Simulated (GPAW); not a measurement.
Runs of GPAW 26.7.0 on PbF2 (Fluorocronite). Symmetry: Fm-3m, No. 225, cubic system. Conventional cell: a = 5.927 Å, b = 5.927 Å, c = 5.927 Å, α = 90.00°, β = 90.00°, γ = 90.00°. Pb (site symmetry m-3m) has 8 F at 2.57 Å as nearest neighbours. F (site symmetry -43m) is surrounded by 4 Pb at 2.57 Å. 

| task | level | potentials or basis | cell | k mesh | cutoff (eV) | smearing | optimizer | fmax | max steps | convergence | band path | gap on the mesh (eV) | pressure (GPa) | V0 of scaled cells (Å³/atom) | relaxed volume (Å³/atom) | B0 (GPa) |
| --- | --- | --- | --- | --- | --- | --- | --- | --- | --- | --- | --- | --- | --- | --- | --- | --- |
| equation of state | PBEsol | PAW data sets generated in the run's folder for this functional, pw | as given | 8 × 8 × 8 | 800 | fermi-dirac 0.05 eV | - | - | - | - | - | - | - | 17.06 | - | (a) |
| single point | TB-mBJ | GPAW PAW data sets for LDA (gpaw-data 1.2.1), pw | as given | 8 × 8 × 8 | 800 | fermi-dirac 0.05 eV | - | - | - | - | - | (d) | - | - | - | - |
| relaxation of cell and atoms | PBEsol+D4 | PAW data sets generated in the run's folder for this functional, pw | relaxed | 8 × 8 × 8 | 800 | fermi-dirac 0.05 eV | BFGS | 0.02 eV/Å | 60 | density=1e-05 forces=0.0001 | - | 4.22 | 0.0 | - | 16.61 | - |
| relaxation of cell and atoms | PBEsol+D3(BJ) | PAW data sets generated in the run's folder for this functional, pw | relaxed | 8 × 8 × 8 | 800 | fermi-dirac 0.05 eV | BFGS | 0.02 eV/Å | 60 | density=1e-05 forces=0.0001 | - | 4.21 | 0.0 | - | 16.50 | - |
| relaxation of cell and atoms | PBEsol+D3 | PAW data sets generated in the run's folder for this functional, pw | relaxed | 8 × 8 × 8 | 800 | fermi-dirac 0.05 eV | BFGS | 0.02 eV/Å | 60 | density=1e-05 forces=0.0001 | - | 4.22 | 0.2 | - | 16.63 | - |
| band structure | r2SCAN | GPAW PAW data sets (gpaw-data 1.2.1), pw | as given | 8 × 8 × 8 | 800 | fermi-dirac 0.05 eV | - | - | - | - | GXWKGLUWLK,UX | (b) | (c) | - | - | - |
| equation of state | BP86 | PAW data sets generated in the run's folder for this functional, pw | as given | 6 × 6 × 6 | 800 | fermi-dirac 0.05 eV | - | - | - | - | - | - | - | 17.84 | - | 69 |
| equation of state | PW91+D3(BJ) | PAW data sets generated in the run's folder for this functional, pw | as given | 6 × 6 × 6 | 800 | fermi-dirac 0.05 eV | - | - | - | - | - | - | - | 17.60 | - | 71 |
| band structure | PBEsol | PAW data sets generated in the run's folder for this functional, pw | as given | 8 × 8 × 8 | 800 | fermi-dirac 0.05 eV | - | - | - | - | GXWKGLUWLK,UX | 4.23 | -2.5 | - | - | - |
| band structure | PBE | PAW data sets generated in the run's folder for this functional, pw | as given | 6 × 6 × 6 | 800 | fermi-dirac 0.05 eV | - | - | - | - | GXWKGLUWLK,UX | 4.37 | 1.3 | - | - | - |
| dielectric tensor | LDA | the program's PAW data sets (release 1.2.1) made for this functional, pw | as given | 6 × 6 × 6 | 600 | fermi-dirac 0.001 eV | - | - | - | - | - | 4.21 | - | - | - | - |
| relaxation of cell and atoms | PBEsol | PAW data sets generated in the run's folder for this functional, pw | relaxed | 8 × 8 × 8 | 800 | fermi-dirac 0.05 eV | BFGS | 0.02 eV/Å | 60 | density=1e-05 forces=0.0001 | - | 4.22 | 0.1 | - | 16.76 | - |

Alike in all rows: no spin polarisation.

Question: Fill in the values left out.

Answer: (a) 75; (b) 4.86; (c) -1.8; (d) 5.77.

Caveats: spin-orbit coupling is left out, which as a rule narrows the gap of such compounds by several tenths of an eV (some runs); the real-space grid changes only in steps as the cell moves (some runs); the PAW data sets were made with another functional, which shifts forces and pressure a little (some runs); a model potential gives levels but no total energy (some runs); the long-wavelength limit can be off by a per cent or two (some runs).

A k mesh can miss the band edges, and the runs leave out spin-orbit coupling on Pb.

Not every run made on this cell is shown here.

Time and hardware: 12 timed runs behind this (inputs of 3 atoms) took 1.9 to 7.7 min of wall time each (median 2.3 min), on one thread of various Arm Neoverse and Intel Xeon processors. Of these: PBE band structure, 1.9 min; PBEsol cell relaxation, 2 min; PBEsol band structure, 2.1 min; PBEsol+D3(BJ) cell relaxation, 2.5 min; r2SCAN band structure, 3.7 min; PBEsol+D4 cell relaxation, 6 min. The times give a sense of scale, and aren't a controlled comparison. The hosts were shared, so the times are rough.
